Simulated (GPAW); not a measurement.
Runs of GPAW 26.7.0 on SnSe2. The structure is trigonal, space group P-3m1 (No. 164). The conventional cell has a = 3.811 Å, b = 3.811 Å, c = 6.136 Å, α = 90.00°, β = 90.00°, γ = 120.00°. Sn (site symmetry -3m) is surrounded by 6 Se at 2.68 Å. Se (site symmetry 3m) is surrounded by 3 Sn at 2.68 Å. 

```csv
cell,target pressure,gap on the mesh (eV),pressure (GPa),largest force (eV/Å)
relaxed to 5 GPa,5 GPa,(a),5.1,0.01
relaxed,-,0.62,0.0,0.02
relaxed to 20 GPa,20 GPa,none,20.1,-
relaxed to 2 GPa,2 GPa,0.46,2.0,-
relaxed to 30 GPa,30 GPa,none,30.0,0.01
```

Alike in all rows: task relaxation of cell and atoms; level PBEsol; potentials or basis PAW data sets generated in the run's folder for this functional, pw; no spin polarisation; k mesh 6 × 6 × 3; cutoff (eV) 600; smearing fermi-dirac 0.05 eV.

Estimate the missing entries.

(a) 0.15.

Caveats: the real-space grid changes only in steps as the cell moves; this functional lacks dispersion, which binds the layers, so the pressure and a relaxed spacing across them are unreliable; spin-orbit coupling is left out, which moves the levels of the heavy elements (some runs); an odd mesh through Γ misses points on the zone boundary, where band edges often lie (some runs).

A k mesh can miss the band edges, and the runs leave out spin-orbit coupling on Se, Sn.

A gap of «none» marks a metal or a gap under the smearing width.

Runs at the PBE level aren't shown here.

Run times: 5 timed runs behind this (PBEsol cell relaxation; inputs of 3 atoms) took 3.5 to 6.6 min of wall time each (median 5.8 min), on one thread of Intel Xeon Platinum 8259CL (Skylake/Cascade Lake). The hosts were shared, so the times are rough.
